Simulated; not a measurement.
**CaIrSi3**

Computed with an electronic-structure code (plane waves, PAW, 420 eV cutoff): PBE with spin–orbit coupling, two-component spinors, 10×10×10 k-mesh, Gaussian smearing of 0.05 eV. The datasets are the program's generated set soft_2.

```yaml
crystal:
  lattice:
    - [-2.10891, 2.10891, 4.94319]
    - [2.10891, -2.10891, 4.94319]
    - [2.10891, 2.10891, -4.94319]
  atoms:
    - { symbol: Ca, position: [0.00018, 0.00018, 0.00000] }
    - { symbol: Ir, position: [0.64713, 0.64713, 0.00000] }
    - { symbol: Si, position: [0.40849, 0.40849, 0.00000] }
    - { symbol: Si, position: [0.25917, 0.75917, 0.50000] }
    - { symbol: Si, position: [0.75917, 0.25917, 0.50000] }
```

The chain of runs began from a structure of the Materials Project database, expanded in volume; all values here are this work's own. Such entries can be computed or ordered models and not known phases.

The cell is relaxed to zero pressure at this level.

The cell has space group I4mm (read at 0.01 Å). In it the stress is 0.01, 0.01, -0.01, 0.00, 0.00, 0.00 GPa and the largest force component 0.003 eV/Å. Each change below starts from this cell, without further relaxation. Stress is in GPa, positive in compression, in the order xx, yy, zz, yz, xz, xy; energies are counted from the cell above and are free energies with the smearing's entropy, which match forces and stress in a metal.

**Question.** What happens when atom 1 (Ca) is moved by 0.05 Å along z?

**Answer.** The energy changes by 5.5 meV per cell, and the force on it along the shift is -0.220 eV/Å (−F/u = 4.40 eV/Å²). Stress: 0.16, 0.16, -0.15, 0.00, 0.00, 0.00.
| atom | Fx (eV/Å) | Fy | Fz |
| --- | --- | --- | --- |
| Ca1 | 0.000 | 0.000 | -0.220 |
| Ir2 | 0.000 | 0.000 | 0.016 |
| Si3 | 0.000 | 0.000 | 0.010 |
| Si4 | 0.000 | 0.000 | 0.097 |
| Si5 | 0.000 | 0.000 | 0.097 |
In a harmonic crystal the energy would rise by −½F·u = ½ × 4.40 × 0.05² eV = 5.5 meV, which matches.

**Question.** A single strain component, atoms carried along, gave the stress 1.65, 3.83, 1.87, 0.00, 0.00, 0.00. Which component, and about how large?

**Answer.** An engineering strain of -2 % in yy; the energy changes by 20.9 meV per cell.

Time and hardware: 3 timed runs behind this (inputs of 5 atoms) took 14 to 54 s of wall time each, on 4 threads of AMD EPYC 9R45 (Zen 5). Launch command: `dft run input.yaml --threads 4 --pin off --max-ram 7168MiB --backend cpu --events-out ev --progress --plain --runs-dir out`. The hosts were shared, and the program was a development build.
